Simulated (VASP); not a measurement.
Set up this calculation in VASP 6.6.1, as the native input.

* Task: single point
* Functional: PBE
* Potentials or basis: VASP PAW PBE potentials, release 64 (Cu, O)
* Cutoff: 520 eV
* k mesh: 10 × 10 × 5
* Occupations: fermi-dirac, width 0.05 eV
* Spin: no spin polarisation
* Further INCAR settings: ALGO = Normal; EDIFF = 1e-07; NBANDS = 25

The structure of CuO lies in POSCAR:

```
CuO
1.0
    2.3446497600     -1.7133998200      0.0000000000
    2.3446497600      1.7133998200      0.0000000000
   -0.8605499100      0.0000000000      5.0594394800
Cu O
2 2
Direct
    0.0121020000      0.4836040000     -0.0047640000
    0.5051430000      0.0074150000      0.4972770000
    0.5659180000      0.4117250000      0.2609880000
    0.4105470000      0.5798770000      0.7581400000
```

The cell isn't the ideal one: atoms moved at random, drawn with an rms of 0.05 Å.

One way to write it, as run:

INCAR

```
SYSTEM = CuO
PREC     = Accurate       ! precision mode
ENCUT    = 520            ! plane-wave cutoff, eV
EDIFF    = 1E-7           ! SCF threshold, eV
ISMEAR   = -1             ! smearing method
SIGMA    = 0.05           ! smearing width, eV
LREAL    = .False.        ! projectors in reciprocal space
LASPH    = .True.         ! aspherical terms in the spheres
NELM     = 100            ! most SCF steps
ALGO     = Normal         ! electronic algorithm
ISIF     = 2              ! what is computed and relaxed
LWAVE    = .False.        ! write WAVECAR
LCHARG   = .False.        ! write CHGCAR
GGA      = PE             ! functional
NBANDS   = 25             ! bands
```

KPOINTS

```
regular mesh
0
Gamma
  10 10 5
  0 0 0
```

Potentials or basis: VASP PAW PBE potentials, release 64 (Cu, O).

The run is started by

```sh
$ cat potpaw_PBE.64/Cu/POTCAR potpaw_PBE.64/O/POTCAR > POTCAR
$ mpirun -np 1 vasp_std > vasp.out
```

It gave:

| Quantity | Value |
| --- | --- |
| Pressure | 7.4 GPa |
| Largest force | 1.326 eV/Å |
| Band gap on the k mesh | none (metal or under the smearing width) |

Caveat: the run has no spin polarisation; semilocal functionals often make such compounds metallic where correlation or magnetic order opens a gap, which also shifts bond lengths.

It took 2.7 min on 1 thread of Intel(R) Xeon(R) 6975P-C (Granite Rapids), on a shared host, peak memory 0.32 GiB.
